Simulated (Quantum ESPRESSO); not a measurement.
## Grüneisen parameters and expansion of ZnSe (F-43m)

Which modes of ZnSe drive its thermal expansion?

Main program and level: Quantum ESPRESSO 7.5; DFT PBE, scalar-relativistic, plane waves, GBRV ultrasoft pseudopotentials.

Experimental background.

“Phonon-based partition of (ZnSe-like) semiconductor mixed crystals on approach to their pressure-induced structural transition” (2020, arxiv:2008.07187) quotes from earlier work for ZnSe, zincblende (pure ZnSe, earlier work): Raman mode (TO) about 207 cm⁻¹ [Literature Raman frequency quoted as a normalising parameter in the cross-section model].

### 1. The starting structure

Symmetry: F-43m, No. 216, cubic system. The conventional cell has a = 5.668 Å, b = 5.668 Å, c = 5.668 Å, α = 90.00°, β = 90.00°, γ = 90.00°. Nearest to Zn lie 4 Se at 2.45 Å. Nearest to Se lie 4 Zn at 2.45 Å. Farther neighbours and most contacts between anions are not listed.

Structure file:

```cif
data_structure
_symmetry_space_group_name_H-M 'P 1'
_symmetry_Int_Tables_number 1
_cell_length_a 4.0076
_cell_length_b 4.0076
_cell_length_c 4.0076
_cell_angle_alpha 60.000
_cell_angle_beta 60.000
_cell_angle_gamma 60.000
_cell_volume 45.51
loop_
_atom_site_label
_atom_site_type_symbol
_atom_site_fract_x
_atom_site_fract_y
_atom_site_fract_z
_atom_site_occupancy
Zn1 Zn 0.00000 0.00000 0.00000 1
Se2 Se 0.25000 0.25000 0.25000 1
```

### 2. A first coarse run

Before spending time, one coarse run tells the gap and the pressure of the starting cell.

File probe.in:

```
&control
   calculation = 'scf'
   prefix = 'x'
   outdir = './tmp'
   pseudo_dir = './pseudo'
   tprnfor = .true.
   tstress = .true.
   verbosity = 'high'
/
&system
   ibrav = 0
   nat = 2
   ntyp = 2
   ecutwfc = 45.0
   ecutrho = 270.0
   occupations = 'smearing'
   smearing = 'gaussian'
   degauss = 0.01
/
&electrons
   conv_thr = 1.0d-07
   mixing_beta = 0.7
   electron_maxstep = 100
/
ATOMIC_SPECIES
 Zn     65.3800  Zn.upf
 Se     78.9710  Se.upf
CELL_PARAMETERS angstrom
     0.000000000    2.833800000    2.833800000
     2.833800000    0.000000000    2.833800000
     2.833800000    2.833800000    0.000000000
ATOMIC_POSITIONS crystal
 Zn     0.000000000   0.000000000   0.000000000
 Se     0.250000000   0.250000000   0.250000000
K_POINTS automatic
 6 6 6 0 0 0
```

Command:

```console
> OMP_NUM_THREADS=1 mpirun -n 8 pw.x -nk 8 -in probe.in > probe.out
```

The log of the run:

```text
Program PWSCF v.7.5

     This program is part of the open-source Quantum ESPRESSO suite
     for quantum simulation of materials; please cite
         "P. Giannozzi et al., J. Phys.:Condens. Matter 21 395502 (2009);
         "P. Giannozzi et al., J. Phys.:Condens. Matter 29 465901 (2017);
         "P. Giannozzi et al., J. Chem. Phys. 152 154105 (2020);
     in publications or presentations arising from this work. More details at

     Message from routine setup:
     using ibrav=0 with symmetry is DISCOURAGED, use correct ibrav instead

     G-vector sticks info
     --------------------
     sticks:   dense  smooth     PW     G-vecs:    dense   smooth      PW
     Sum        1069     721    211                23049    12507    2109

     Using Slab Decomposition

     bravais-lattice index     =            0
     lattice parameter (alat)  =       7.5733  a.u.
     unit-cell volume          =     307.1384 (a.u.)^3
     number of atoms/cell      =            2
     number of atomic types    =            2
     number of electrons       =        26.00
     number of Kohn-Sham states=           17
     kinetic-energy cutoff     =      45.0000  Ry
     charge density cutoff     =     270.0000  Ry
     scf convergence threshold =      1.0E-07
     mixing beta               =       0.7000
     number of iterations used =            8  plain     mixing
     Exchange-correlation= SLA  PW   PBE  PBE
                           (   1   4   3   4   0   0   0)

     celldm(1)=   7.573263  celldm(2)=   0.000000  celldm(3)=   0.000000
     celldm(4)=   0.000000  celldm(5)=   0.000000  celldm(6)=   0.000000

     crystal axes: (cart. coord. in units of alat)
               a(1) = (   0.000000   0.707107   0.707107 )
               a(2) = (   0.707107   0.000000   0.707107 )
               a(3) = (   0.707107   0.707107   0.000000 )

     reciprocal axes: (cart. coord. in units 2 pi/alat)
               b(1) = ( -0.707107  0.707107  0.707107 )
               b(2) = (  0.707107 -0.707107  0.707107 )
               b(3) = (  0.707107  0.707107 -0.707107 )

     PseudoPot. # 1 for Zn read from file:
     ./pseudo/Zn.upf
     Pseudo is Ultrasoft, Zval = 20.0
     Using radial grid of  943 points,  6 beta functions with:
                l(1) =   0
                l(2) =   0
                l(3) =   1
                l(4) =   1
                l(5) =   2
                l(6) =   2
     Q(r) pseudized with  8 coefficients,  rinner =    1.100   1.100   1.100
                                                       1.100   1.100

     PseudoPot. # 2 for Se read from file:
     ./pseudo/Se.upf
     Pseudo is Ultrasoft + core correction, Zval =  6.0
     Using radial grid of  877 points,  6 beta functions with:
                l(1) =   0
                l(2) =   0
                l(3) =   1
                l(4) =   1
                l(5) =   2
                l(6) =   2
     Q(r) pseudized with  8 coefficients,  rinner =    1.300   1.300   1.300
                                                       1.300   1.300

     atomic species   valence    mass     pseudopotential
     Zn               20.00    65.38000     Zn( 1.00)
     Se                6.00    78.97100     Se( 1.00)

     24 Sym. Ops. (no inversion) found

                                    s                        frac. trans.

      isym =  1     identity

 cryst.   s( 1) = (     1          0          0      )
                  (     0          1          0      )
                  (     0          0          1      )

 cart.    s( 1) = (  1.0000000 -0.0000000  0.0000000 )
                  ( -0.0000000  1.0000000  0.0000000 )
                  ( -0.0000000  0.0000000  1.0000000 )

      isym =  2     180 deg rotation - cart. axis [0,0,1]

 cryst.   s( 2) = (     0          1         -1      )
                  (     1          0         -1      )
                  (     0          0         -1      )

 cart.    s( 2) = ( -1.0000000  0.0000000  0.0000000 )
                  (  0.0000000 -1.0000000  0.0000000 )
                  (  0.0000000 -0.0000000  1.0000000 )

      isym =  3     180 deg rotation - cart. axis [0,1,0]

 cryst.   s( 3) = (     0         -1          1      )
                  (     0         -1          0      )
                  (     1         -1          0      )

 cart.    s( 3) = ( -1.0000000 -0.0000000 -0.0000000 )
                  (  0.0000000  1.0000000 -0.0000000 )
                  (  0.0000000  0.0000000 -1.0000000 )

      isym =  4     180 deg rotation - cart. axis [1,0,0]

 cryst.   s( 4) = (    -1          0          0      )
                  (    -1          0          1      )
                  (    -1          1          0      )

 cart.    s( 4) = (  1.0000000  0.0000000 -0.0000000 )
                  ( -0.0000000 -1.0000000 -0.0000000 )
                  ( -0.0000000 -0.0000000 -1.0000000 )

      isym =  5     120 deg rotation - cart. axis [-1,-1,-1]

 cryst.   s( 5) = (     0          0          1      )
[...]
cart.    s( 5) = (  0.0000000  1.0000000 -0.0000000 )
[...]
isym =  6     120 deg rotation - cart. axis [-1,1,1]

 cryst.   s( 6) = (     1         -1          0      )
[...]
cart.    s( 6) = ( -0.0000000 -1.0000000 -0.0000000 )
[...]
isym =  7     120 deg rotation - cart. axis [1,1,-1]

 cryst.   s( 7) = (    -1          1          0      )
[...]
cart.    s( 7) = ( -0.0000000  1.0000000  0.0000000 )
[...]
isym =  8     120 deg rotation - cart. axis [1,-1,1]

 cryst.   s( 8) = (     0          0         -1      )
[...]
cart.    s( 8) = (  0.0000000 -1.0000000  0.0000000 )
[...]
isym =  9     120 deg rotation - cart. axis [1,1,1]

 cryst.   s( 9) = (     0          1          0      )
[...]
cart.    s( 9) = ( -0.0000000  0.0000000  1.0000000 )
[...]
isym = 10     120 deg rotation - cart. axis [-1,1,-1]

 cryst.   s(10) = (    -1          0          1      )
[...]
cart.    s(10) = (  0.0000000 -0.0000000  1.0000000 )
[...]
isym = 11     120 deg rotation - cart. axis [1,-1,-1]

 cryst.   s(11) = (     1          0         -1      )
[...]
cart.    s(11) = (  0.0000000  0.0000000 -1.0000000 )
[...]
isym = 12     120 deg rotation - cart. axis [-1,-1,1]

 cryst.   s(12) = (     0         -1          0      )
[...]
cart.    s(12) = ( -0.0000000 -0.0000000 -1.0000000 )
[...]
1.0000   1.0000   1.0000   1.0000   1.0000   0.0000   0.0000   0.0000
     0.0000

          k = 0.2357 0.2357-0.2357 (  1561 PWs)   bands (ev):

  -118.8744 -73.0420 -73.0418 -73.0418  -6.3404  -0.1152  -0.1152  -0.0168
     0.1907   0.1907   2.2978   5.6768   5.6768   9.0318  12.8367  12.8367
    13.9240

     occupation numbers
     1.0000   1.0000   1.0000   1.0000   1.0000   1.0000   1.0000   1.0000
     1.0000   1.0000   1.0000   1.0000   1.0000   0.0000   0.0000   0.0000
     0.0000

          k =-0.3536-0.3536 0.3536 (  1568 PWs)   bands (ev):

  -118.8744 -73.0420 -73.0419 -73.0419  -6.1162  -0.0989  -0.0989   0.2026
     0.2026   0.3421   1.1257   5.4886   5.4886   8.8948  12.7428  12.7428
    14.9255

     occupation numbers
     1.0000   1.0000   1.0000   1.0000   1.0000   1.0000   1.0000   1.0000
     1.0000   1.0000   1.0000   1.0000   1.0000   0.0000   0.0000   0.0000
     0.0000

          k = 0.2357 0.0000-0.0000 (  1551 PWs)   bands (ev):

[...]
13.2805

     occupation numbers
[...]
0.0000

          k = 0.3536 0.1179-0.1179 (  1560 PWs)   bands (ev):

[...]
13.9359

     occupation numbers
[...]
0.0000

          k =-0.2357-0.4714 0.4714 (  1567 PWs)   bands (ev):

[...]
14.3644

     occupation numbers
[...]
0.0000

          k =-0.1179-0.3536 0.3536 (  1569 PWs)   bands (ev):

[...]
14.0576

     occupation numbers
[...]
0.0000

          k = 0.0000-0.2357 0.2357 (  1558 PWs)   bands (ev):

[...]
occupation numbers
[...]
k = 0.4714 0.0000-0.0000 (  1580 PWs)   bands (ev):

[...]
occupation numbers
[...]
k =-0.1179-0.5893 0.5893 (  1582 PWs)   bands (ev):

[...]
occupation numbers
[...]
k =-0.0000-0.4714 0.4714 (  1568 PWs)   bands (ev):

[...]
occupation numbers
[...]
k =-0.7071 0.0000 0.0000 (  1588 PWs)   bands (ev):

[...]
17.6102

     occupation numbers
[...]
0.0000

          k =-0.2357-0.4714 0.7071 (  1564 PWs)   bands (ev):

[...]
15.4764

     occupation numbers
[...]
0.0000

          k =-0.1179-0.3536 0.5893 (  1566 PWs)   bands (ev):

  -118.8744 -73.0420 -73.0419 -73.0418  -5.9144  -0.0737  -0.0189   0.1480
     0.1779   0.4266   1.6111   3.5206   4.4775  11.1375  11.9170  13.4860
    15.3463

     occupation numbers
     1.0000   1.0000   1.0000   1.0000   1.0000   1.0000   1.0000   1.0000
     1.0000   1.0000   1.0000   1.0000   1.0000   0.0000   0.0000   0.0000
     0.0000

          k =-0.7071 0.2357 0.0000 (  1578 PWs)   bands (ev):

  -118.8744 -73.0421 -73.0420 -73.0419  -5.8433  -0.0887   0.0300   0.1028
     0.1986   0.4544   1.6477   3.7308   3.8013  10.8254  11.1622  14.6246
    14.9607

     occupation numbers
     1.0000   1.0000   1.0000   1.0000   1.0000   1.0000   1.0000   1.0000
     1.0000   1.0000   1.0000   1.0000   1.0000   0.0000   0.0000   0.0000
     0.0000

     the Fermi energy is     7.0078 ev

!    total energy              =    -505.25870648 Ry
     estimated scf accuracy    <       0.00000003 Ry
     smearing contrib. (-TS)   =      -0.00000000 Ry
     internal energy E=F+TS    =    -505.25870648 Ry

     The total energy is F=E-TS. E is the sum of the following terms:
     one-electron contribution =    -470.03990082 Ry
     hartree contribution      =     241.34938201 Ry
     xc contribution           =     -71.95369998 Ry
     ewald contribution        =    -204.61448768 Ry

     convergence has been achieved in   6 iterations

     Forces acting on atoms (cartesian axes, Ry/au):

     atom    1 type  1   force =    -0.00000000   -0.00000000    0.00000000
     atom    2 type  2   force =     0.00000000    0.00000000   -0.00000000
     The non-local contrib.  to forces
     atom    1 type  1   force =    -0.00000000   -0.00000000    0.00000000
     atom    2 type  2   force =    -0.00000000    0.00000000    0.00000000
     The ionic contribution  to forces
     atom    1 type  1   force =     0.00000000    0.00000000    0.00000000
     atom    2 type  2   force =     0.00000000    0.00000000   -0.00000000
     The local contribution  to forces
     atom    1 type  1   force =     0.00000000    0.00000000    0.00000000
     atom    2 type  2   force =    -0.00000000   -0.00000000    0.00000000
     The core correction contribution to forces
     atom    1 type  1   force =     0.00000000    0.00000000    0.00000000
     atom    2 type  2   force =     0.00000000    0.00000000    0.00000000
     The Hubbard contrib.    to forces
     atom    1 type  1   force =     0.00000000    0.00000000    0.00000000
     atom    2 type  2   force =     0.00000000    0.00000000    0.00000000
     The SCF correction term to forces
     atom    1 type  1   force =     0.00000000   -0.00000000   -0.00000000
     atom    2 type  2   force =     0.00000000   -0.00000000   -0.00000000

     Total force =     0.000000     Total SCF correction =     0.000000

     Computing stress (Cartesian axis) and pressure

          total   stress  (Ry/bohr**3)                   (kbar)     P=       18.90
   0.00012851  -0.00000000   0.00000000           18.90       -0.00        0.00
  -0.00000000   0.00012851   0.00000000           -0.00       18.90        0.00
   0.00000000  -0.00000000   0.00012851            0.00       -0.00       18.90

     kinetic stress (kbar)  14877.32     -0.00      0.00
                               -0.00  14877.32      0.00
                                0.00      0.00  14877.32

     local   stress (kbar) -14529.31     -0.00     -0.00
                               -0.00 -14529.31     -0.00
                               -0.00     -0.00 -14529.31

     nonloc. stress (kbar)   1287.07      0.00      0.00
                                0.00   1287.07      0.00
                                0.00      0.00   1287.07

     hartree stress (kbar)  38531.72     -0.00      0.00
                               -0.00  38531.72      0.00
                                0.00      0.00  38531.72

     exc-cor stress (kbar)   4545.87     -0.00      0.00
                               -0.00   4545.87      0.00
                                0.00      0.00   4545.87

     corecor stress (kbar) -12026.82      0.00      0.00
                                0.00 -12026.82      0.00
                                0.00      0.00 -12026.82

     ewald   stress (kbar) -32666.95      0.00      0.00
                                0.00 -32666.95      0.00
                                0.00      0.00 -32666.95

     hubbard stress (kbar)      0.00      0.00      0.00
                                0.00      0.00      0.00
                                0.00      0.00      0.00

     DFT-D   stress (kbar)      0.00      0.00      0.00
[...]
XDM     stress (kbar)      0.00      0.00      0.00
[...]
dft-nl  stress (kbar)      0.00      0.00      0.00
                                0.00      0.00      0.00
                                0.00      0.00      0.00

     TS-vdW  stress (kbar)      0.00      0.00      0.00
                                0.00      0.00      0.00
                                0.00      0.00      0.00

     MDB     stress (kbar)      0.00      0.00      0.00
                                0.00      0.00      0.00
                                0.00      0.00      0.00

     3D-RISM stress (kbar)      0.00      0.00      0.00
                                0.00      0.00      0.00
                                0.00      0.00      0.00

     Writing all to output data dir ./tmp/x.save/ :
     XML data file, charge density, pseudopotentials, collected wavefunctions

   JOB DONE.
```

Run time: 4 s. Hardware: 8 MPI ranks of Arm Neoverse N1, shared host.

Numbers from this step:

```yaml
volume_per_atom: 22.76 Å³
pressure: 1.89 GPa
gap_on_the_k_mesh: 1.280 eV
```

The start is under 1.9 GPa at this level and looks like an insulator or semiconductor on this mesh.

[end of part 1 of 9]

[Logs are printed without paths, hosts, clocks, repeated set-up lines and the standing remarks that a program may print on its own settings, such as how far it seeks lower states.]

[Hosts, paths, dates, database ids (printed as entryN), source tags and the programs' standing remarks are cut or masked in the printed files.]

[A step with changed settings may run another functional than the one named; its input shows which.]

[Of the runs on displaced cells, only some may be shown.]
